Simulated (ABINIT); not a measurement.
# PIr2 (Fm-3m) in ABINIT: a series of runs

One crystal, PIr2, is run at these levels: LDA; tasks: positron lifetime.

All numbers are computed with ABINIT 10.8.3 (patched build); they aren't measurements. Logs are shortened: lines on timing, memory, paths and dates and some standing lists are left out, and cuts for length are marked. The log counts tension as positive stress, the text compression.

## 1. The crystal as given

Symmetry: Fm-3m, No. 225, cubic system. Conventional cell: a = 5.535 Å, b = 5.535 Å, c = 5.535 Å, α = 90.00°, β = 90.00°, γ = 90.00°. Ir (site symmetry -43m) is surrounded by 4 P at 2.40 Å. Around P (site symmetry m-3m) lie 8 Ir at 2.40 Å.

## 2. Positron lifetime, LDA (volume scaled by 0.92)

run.abi reads:

```
# Datasets
ndtset 2

# Pseudopotentials
pp_dirpath "./"
pseudos "Ir.LDA_PW-JTH.xml, P.LDA_PW-JTH.xml"

# Structure
structure "poscar:POSCAR"
natom 3
chkprim 0
chksymtnons 0
tolsym 1.0e-6

# Plane-wave basis
ecut 15.0
pawecutdg 30.0

# Exchange and correlation
ixc 7

# SCF cycle
nstep 80

# Output
iomode 3
prteig 0
prtebands 0
prtwf 0

# Dataset 1: electrons
kptopt1 1
ngkpt1 6 6 6
nshiftk1 1
shiftk1 0.0 0.0 0.0
nband1 22
occopt1 3
tsmear1 0.00183747
tolvrs1 1.0e-10
prtden1 1

# Dataset 2: positron in the electrons' density
positron2 1
ixcpositron2 1
getden2 1
kptopt2 0
nkpt2 1
kpt2 0.0 0.0 0.0
nband2 1
occopt2 2
occ2 1.0
posocc2 1.0
toldfe2 1.0e-7
nline2 10
nnsclo2 2
optforces2 0
optstress2 0
prtden2 0
```

POSCAR reads:

```
PIr2
1.0
    0.0000000000      2.6916395766      2.6916395766
    2.6916395766      0.0000000000      2.6916395766
    2.6916395766      2.6916395766      0.0000000000
Ir P
2 1
Direct
    0.7500000000      0.7500000000      0.7500000000  Ir
    0.2500000000      0.2500000000      0.2500000000  Ir
    0.0000000000      0.0000000000      0.0000000000  P
```

Potentials or basis: JTH PAW LDA v2.0.

Launch:

```sh
$ abinit run.abi > log 2>&1
```

run.abo:

```text
.Version 10.8.3 of ABINIT
 DATASET    1 : space group Fm -3 m (#225); Bravais cF (face-center cubic)
================================================================================
 Values of the parameters that define the memory need for DATASET  1.
     intxc =       0    ionmov =       0      iscf =      17    lmnmax =      18
     lnmax =       6     mgfft =      27  mpssoang =       3    mqgrid =    3001
     natom =       3  nloc_mem =       2    nspden =       1   nspinor =       1
    nsppol =       1      nsym =      48    n1xccc =       1    ntypat =       2
    occopt =       3   xclevel =       1
       mpw =         745          nfft =       19683          nkpt =          16
 PAW method is used; the additional fine FFT grid is defined by:
   mgfftf=        36    nfftf =     46656
================================================================================
================================================================================

 DATASET    2 : space group Fm -3 m (#225); Bravais cF (face-center cubic)
================================================================================
 Values of the parameters that define the memory need for DATASET  2.
     intxc =       0    ionmov =       0      iscf =      17    lmnmax =      18
     lnmax =       6     mgfft =      27  mpssoang =       3    mqgrid =    3001
     natom =       3  nloc_mem =       2    nspden =       1   nspinor =       1
    nsppol =       1      nsym =      48    n1xccc =       1    ntypat =       2
    occopt =       2   xclevel =       1
       mpw =         363          nfft =       19683          nkpt =           1
 PAW method is used; the additional fine FFT grid is defined by:
   mgfftf=        36    nfftf =     46656
================================================================================
================================================================================

--------------------------------------------------------------------------------
------------- Echo of variables that govern the present computation ------------
--------------------------------------------------------------------------------
 -outvars: echo values of preprocessed input variables --------
            acell      1.0000000000E+00  1.0000000000E+00  1.0000000000E+00 Bohr
              amu      1.92220000E+02  3.09737620E+01
          chkprim           0
      chksymtnons           0
             ecut      1.50000000E+01 Hartree
           getden1          0
           getden2          1
              ixc           7
           jdtset        1    2
           kptopt1          1
           kptopt2          0
         kptrlatt        6    0    0      0    6    0      0    0    6
          kptrlen1     4.31600581E+01
          kptrlen2     3.00000000E+01
            natom           3
            nband1         22
            nband2          1
           ndtset           2
            ngfft          27      27      27
          ngfftdg          36      36      36
             nkpt1         16
             nkpt2          1
            nline1          4
            nline2         10
           nnsclo1          0
           nnsclo2          2
            nstep          80
             nsym          48
           ntypat           2
           occopt1          3
           occopt2          2
        optforces1          2
        optforces2          0
        optstress1          1
        optstress2          0
        pawecutdg      3.00000000E+01 Hartree
         positron1          0
         positron2          1
           prtden1          1
           prtden2          0
        prtebands           0
           prteig           0
            prtwf           0
            rprim      0.0000000000E+00  5.0864616294E+00  5.0864616294E+00
                       5.0864616294E+00  0.0000000000E+00  5.0864616294E+00
                       5.0864616294E+00  5.0864616294E+00  0.0000000000E+00
           shiftk1     0.00000000E+00  0.00000000E+00  0.00000000E+00
           shiftk2     5.00000000E-01  5.00000000E-01  5.00000000E-01
          spgroup         225
           toldfe1     0.00000000E+00 Hartree
           toldfe2     1.00000000E-07 Hartree
           tolsym      1.00000000E-06
           tolvrs1     1.00000000E-10
           tolvrs2     0.00000000E+00
           tsmear1     1.83747000E-03 Hartree
           tsmear2     1.00000000E-02 Hartree
            typat      1  1  2
           useylm           1
           xangst      4.0374593649E+00  4.0374593649E+00  4.0374593649E+00
                       1.3458197883E+00  1.3458197883E+00  1.3458197883E+00
                       0.0000000000E+00  0.0000000000E+00  0.0000000000E+00
            xcart      7.6296924441E+00  7.6296924441E+00  7.6296924441E+00
                       2.5432308147E+00  2.5432308147E+00  2.5432308147E+00
                       0.0000000000E+00  0.0000000000E+00  0.0000000000E+00
             xred      7.5000000000E-01  7.5000000000E-01  7.5000000000E-01
                       2.5000000000E-01  2.5000000000E-01  2.5000000000E-01
                       0.0000000000E+00  0.0000000000E+00  0.0000000000E+00
            znucl       77.00000   15.00000

================================================================================

 chkinp: Checking input parameters for consistency, jdtset=   1.

 chkinp: Checking input parameters for consistency, jdtset=   2.

================================================================================
== DATASET  1 ==================================================================
[... 288 lines left out ...]
- [  5.0864616,   0.0000000,   5.0864616, ]
- [  5.0864616,   5.0864616,   0.0000000, ]
lattice_lengths: [   7.19334,    7.19334,    7.19334, ]
lattice_angles: [ 60.000,  60.000,  60.000, ] # degrees, (23, 13, 12)
lattice_volume:   2.6319481E+02
convergence: {deltae: -1.107E-09, res2:  7.349E-07, residm:  2.614E-20, diffor:  0.000E+00, }
etotal    :  -1.61998992E+02
entropy   :   0.00000000E+00
fermie    :  -5.41028372E-01
cartesian_stress_tensor: null
pressure_GPa: null
xred      :
- [  7.5000E-01,   7.5000E-01,   7.5000E-01, Ir]
- [  2.5000E-01,   2.5000E-01,   2.5000E-01, Ir]
- [  0.0000E+00,   0.0000E+00,   0.0000E+00,  P]
cartesian_forces: null
force_length_stats: {min: null, max: null, mean: null, }
...

 Integrated electronic density in atomic spheres:
 ------------------------------------------------
 Atom  Sphere_radius  Integrated_density
    1        2.51066          0.07035067
    2        2.51066          0.07035067
    3        1.60765          0.00281155

--------------------------------------------------------------------------------
 Results for electron-positron annihilation:

2 computations of positron lifetime have been performed (with different enhancement factors).

########## Lifetime computation 1

 # Zero-positron density limit of Arponen and Pajanne provided by Boronski & Nieminen
   Ref.: Boronski and R.M. Nieminen, Phys. Rev. B 34, 3820 (1986)
 # Enhancement factor of Boronski & Nieminen
   Ref.: Boronski and R.M. Nieminen, Phys. Rev. B 34, 3820 (1986)

 Positron lifetime                         (ps)   =  1.59357040E+02
 Positron lifetime with IPM for core elec. (ps)   =  1.61528388E+02
 Annihilation rate                         (ns-1) =  6.27521696E+00
 Annihilation rate with IPM for core elec. (ns-1) =  6.19086226E+00

 Annihilation rate core/valence decomposition:
   Core    contribution to ann.rate          (ns-1) =  8.68822789E-01
   Valence contribution to ann.rate          (ns-1) =  5.40639417E+00
   Core    contribution to ann.rate with IPM (ns-1) =  7.65227672E-01
   Valence contribution to ann.rate with IPM (ns-1) =  5.42563458E+00

 Annihilation rate PAW decomposition:
   Plane-wave contribution to ann.rate          (ns-1) =  5.22875128E+00
   Plane-wave valence contribution to ann.rate  (ns-1) =  5.20492491E+00
   On-site core contribution to ann.rate        (ns-1) =  8.44996415E-01
   On-site valence contribution to ann.rate     (ns-1) =  2.01469263E-01
   Plane-wave contribution to ann.rate with IPM (ns-1) =  5.21900886E+00
   Plane-wave core contrb. to ann.rate with IPM (ns-1) =  8.59256631E-03

########## Lifetime computation 2

 # Zero-positron density limit of Arponen and Pajanne provided by Boronski & Nieminen
   Ref.: Boronski and R.M. Nieminen, Phys. Rev. B 34, 3820 (1986)
 # Enhancement factor of Boronski & Nieminen IN THE RPA LIMIT
   Ref.: Boronski and R.M. Nieminen, Phys. Rev. B 34, 3820 (1986)

 Positron lifetime                         (ps)   =  1.40158618E+02
 Positron lifetime with IPM for core elec. (ps)   =  1.41833579E+02
 Annihilation rate                         (ns-1) =  7.13477353E+00
 Annihilation rate with IPM for core elec. (ns-1) =  7.05051659E+00

 Annihilation rate core/valence decomposition:
   Core    contribution to ann.rate          (ns-1) =  8.69248188E-01
   Valence contribution to ann.rate          (ns-1) =  6.26552534E+00
   Core    contribution to ann.rate with IPM (ns-1) =  7.65227672E-01
   Valence contribution to ann.rate with IPM (ns-1) =  6.28528892E+00

 Annihilation rate PAW decomposition:
   Plane-wave contribution to ann.rate          (ns-1) =  6.08845163E+00
   Plane-wave valence contribution to ann.rate  (ns-1) =  6.06420409E+00
   On-site core contribution to ann.rate        (ns-1) =  8.45000641E-01
   On-site valence contribution to ann.rate     (ns-1) =  2.01321257E-01
   Plane-wave contribution to ann.rate with IPM (ns-1) =  6.07880311E+00
   Plane-wave core contrb. to ann.rate with IPM (ns-1) =  8.59256631E-03

      (*) IPM=Independent particle Model

================================================================================

 ----iterations are completed or convergence reached----

 Mean square residual over all n,k,spin=   26.141E-21; max=  26.141E-21
 reduced coordinates (array xred) for    3 atoms
       0.750000000000      0.750000000000      0.750000000000
       0.250000000000      0.250000000000      0.250000000000
       0.000000000000      0.000000000000      0.000000000000
 rms dE/dt=  0.0000E+00; max dE/dt=  0.0000E+00; dE/dt below (all hartree)
    1       0.000000000000      0.000000000000      0.000000000000
    2       0.000000000000      0.000000000000      0.000000000000
    3       0.000000000000      0.000000000000      0.000000000000

 cartesian coordinates (angstrom) at end:
    1      4.03745936490000     4.03745936490000     4.03745936490000
    2      1.34581978830000     1.34581978830000     1.34581978830000
    3      0.00000000000000     0.00000000000000     0.00000000000000
 length scales=  1.000000000000  1.000000000000  1.000000000000 bohr
              =  0.529177210544  0.529177210544  0.529177210544 angstroms
 Fermi (or HOMO) energy (hartree) =  -0.54103   Average Vxc (hartree)=  -0.37030
 Eigenvalues (hartree) for nkpt=   1  k points:
 kpt#   1, nband=  1, wtk=  1.00000, kpt=  0.0000  0.0000  0.0000 (reduced coord)
  -0.54103

--- !EnergyTerms
iteration_state     : {dtset: 2, }
comment             : Components of total free energy in Hartree
kinetic             :  3.08212170580103E-01
local_psp           : -1.63148735043988E+00
PAW spherical_terms :  5.72689505933446E-02
positronic          : -1.26600622926641E+00
electronic          : -1.61457963355680E+02
electron_positron_interaction:  7.24999134276189E-01
total_energy        : -1.61998970450670E+02
total_energy_eV     : -4.40821655638444E+03
...

--- !EnergyTermsDC
iteration_state     : {dtset: 2, }
comment             : '"Double-counting" decomposition of free energy'
band_energy         : -5.41028372403582E-01
PAW spherical_terms :  0.00000000000000E+00
electron_positron_dc: -7.24999135089150E-01
positronic          : -1.26602750749272E+00
electronic          : -1.61457963355680E+02
electron_positron_interaction:  7.24999134276189E-01
total_energy_dc     : -1.61998991728896E+02
total_energy_dc_eV  : -4.40821713539448E+03
...

== END DATASET(S) ==============================================================
================================================================================

 -outvars: echo values of variables after computation  --------
            acell      1.0000000000E+00  1.0000000000E+00  1.0000000000E+00 Bohr
           etotal1    -1.6145796336E+02
           etotal2    -1.6199899173E+02
            fcart1     6.8929026169E-31 -1.3785805234E-31 -4.1357415702E-31
                      -5.5143220936E-31  2.7571610468E-31  0.0000000000E+00
                      -1.3785805234E-31 -1.3785805234E-31  4.1357415702E-31
            fcart2     9.9999999999E+99  9.9999999999E+99  9.9999999999E+99
                       9.9999999999E+99  9.9999999999E+99  9.9999999999E+99
                       9.9999999999E+99  9.9999999999E+99  9.9999999999E+99
            rprim      0.0000000000E+00  5.0864616294E+00  5.0864616294E+00
                       5.0864616294E+00  0.0000000000E+00  5.0864616294E+00
                       5.0864616294E+00  5.0864616294E+00  0.0000000000E+00
           strten1    -8.5518844256E-04 -8.5518844256E-04 -8.5518844256E-04
                       0.0000000000E+00  0.0000000000E+00  0.0000000000E+00
           strten2     9.9999999999E+99  9.9999999999E+99  9.9999999999E+99
                       9.9999999999E+99  9.9999999999E+99  9.9999999999E+99
           xangst      4.0374593649E+00  4.0374593649E+00  4.0374593649E+00
                       1.3458197883E+00  1.3458197883E+00  1.3458197883E+00
                       0.0000000000E+00  0.0000000000E+00  0.0000000000E+00
             xred      7.5000000000E-01  7.5000000000E-01  7.5000000000E-01
                       2.5000000000E-01  2.5000000000E-01  2.5000000000E-01
                       0.0000000000E+00  0.0000000000E+00  0.0000000000E+00
 Calculation completed.
```

Wall time 7.6 s (1 thread of Intel Xeon 6975P-C (Granite Rapids), shared host); peak memory 0.09 GiB.

What came out:

```yaml
Free_energy: -4393.4950 eV
Band_gap_on_the_k_mesh: none (metal or under the smearing width)
Positron_lifetime_one_positron_a_cell: 159 ps
Positron_lifetime_core_in_the_independent-particle_model: 142 ps
Positron_lifetime: 140 ps
```

Caveat: the cutoff is too short for stress, so the log's stress isn't used; the PAW basis is incomplete for the positron. The run has no spin-orbit coupling, so splittings on Ir are missing.

## 3. Positron lifetime, LDA

run.abi reads:

```
ndtset 2

pp_dirpath "./"
pseudos "Ir.LDA_PW-JTH.xml, P.LDA_PW-JTH.xml"

acell 7.3960782007 7.3960782007 7.3960782007
rprim
     0.0000000000     0.7071067812     0.7071067812
     0.7071067812     0.0000000000     0.7071067812
     0.7071067812     0.7071067812     0.0000000000
ntypat 2
znucl 77 15
natom 3
typat 1 1 2
xred
            3/4            3/4            3/4
            1/4            1/4            1/4
            0.0            0.0            0.0

ecut 15.0
pawecutdg 30.0

ixc 7

nstep 80

iomode 3
prteig 0
prtebands 0
prtwf 0

kptopt1 1
ngkpt1 6 6 6
nshiftk1 1
shiftk1 0.0 0.0 0.0
nband1 22
occopt1 3
tsmear1 0.05 eV
tolvrs1 1.0e-10
prtden1 1

positron2 1
ixcpositron2 1
getden2 1
kptopt2 0
nkpt2 1
kpt2 0.0 0.0 0.0
nband2 1
occopt2 2
occ2 1.0
posocc2 1.0
toldfe2 1.0e-7
nline2 10
nnsclo2 2
optforces2 0
optstress2 0
prtden2 0
```

Potentials or basis: JTH PAW LDA v2.0.

Launch:

```sh
$ abinit run.abi > log 2>&1
```

run.abo:

```text
.Version 10.8.3 of ABINIT
 DATASET    1 : space group Fm -3 m (#225); Bravais cF (face-center cubic)
================================================================================
 Values of the parameters that define the memory need for DATASET  1.
     intxc =       0    ionmov =       0      iscf =      17    lmnmax =      18
     lnmax =       6     mgfft =      27  mpssoang =       3    mqgrid =    3001
     natom =       3  nloc_mem =       2    nspden =       1   nspinor =       1
    nsppol =       1      nsym =      48    n1xccc =       1    ntypat =       2
    occopt =       3   xclevel =       1
       mpw =         805          nfft =       19683          nkpt =          16
 PAW method is used; the additional fine FFT grid is defined by:
   mgfftf=        40    nfftf =     64000
================================================================================
================================================================================

 DATASET    2 : space group Fm -3 m (#225); Bravais cF (face-center cubic)
================================================================================
 Values of the parameters that define the memory need for DATASET  2.
     intxc =       0    ionmov =       0      iscf =      17    lmnmax =      18
     lnmax =       6     mgfft =      27  mpssoang =       3    mqgrid =    3001
     natom =       3  nloc_mem =       2    nspden =       1   nspinor =       1
    nsppol =       1      nsym =      48    n1xccc =       1    ntypat =       2
    occopt =       2   xclevel =       1
       mpw =         411          nfft =       19683          nkpt =           1
 PAW method is used; the additional fine FFT grid is defined by:
[... 493 lines left out ...]

--- !EnergyTermsDC
iteration_state     : {dtset: 2, }
comment             : '"Double-counting" decomposition of free energy'
band_energy         : -5.34733600472113E-01
PAW spherical_terms :  0.00000000000000E+00
electron_positron_dc: -6.96087588915198E-01
positronic          : -1.23082118938732E+00
electronic          : -1.61465447610373E+02
electron_positron_interaction:  6.96087588915196E-01
total_energy_dc     : -1.62000181210845E+02
total_energy_dc_eV  : -4.40824950284722E+03
...

== END DATASET(S) ==============================================================
================================================================================

 -outvars: echo values of variables after computation  --------
            acell      7.3960782007E+00  7.3960782007E+00  7.3960782007E+00 Bohr
           etotal1    -1.6146544761E+02
           etotal2    -1.6200018121E+02
            fcart1     1.3407920140E-31 -2.6815840280E-31 -1.3407920140E-31
                      -2.6815840280E-31  1.3407920140E-31  2.6815840280E-31
                       1.3407920140E-31  1.3407920140E-31 -1.3407920140E-31
            fcart2     9.9999999999E+99  9.9999999999E+99  9.9999999999E+99
                       9.9999999999E+99  9.9999999999E+99  9.9999999999E+99
                       9.9999999999E+99  9.9999999999E+99  9.9999999999E+99
            rprim      0.0000000000E+00  7.0710678120E-01  7.0710678120E-01
                       7.0710678120E-01  0.0000000000E+00  7.0710678120E-01
                       7.0710678120E-01  7.0710678120E-01  0.0000000000E+00
           strten1     1.6545942660E-04  1.6545942660E-04  1.6545942660E-04
                       0.0000000000E+00  0.0000000000E+00  0.0000000000E+00
           strten2     9.9999999999E+99  9.9999999999E+99  9.9999999999E+99
                       9.9999999999E+99  9.9999999999E+99  9.9999999999E+99
           xangst      4.1512499973E+00  4.1512499973E+00  4.1512499973E+00
                       1.3837499991E+00  1.3837499991E+00  1.3837499991E+00
                       0.0000000000E+00  0.0000000000E+00  0.0000000000E+00
             xred      7.5000000000E-01  7.5000000000E-01  7.5000000000E-01
                       2.5000000000E-01  2.5000000000E-01  2.5000000000E-01
                       0.0000000000E+00  0.0000000000E+00  0.0000000000E+00
 Calculation completed.
```

It took 14 s on 1 thread of Arm Neoverse V1, shared host; peak memory 0.09 GiB.

Results:

| Item | Value |
| --- | --- |
| Free energy | -4393.6987 eV |
| Band gap on the k mesh | none (metal or under the smearing width) |
| Positron lifetime, one positron a cell | 170 ps |
| Positron lifetime, core in the independent-particle model | 151 ps |
| Positron lifetime | 149 ps |

Caveat: the cutoff is too short for stress, so the log's stress isn't used; the PAW basis is incomplete for the positron. Spin-orbit coupling is left out, which matters for the levels of Ir.
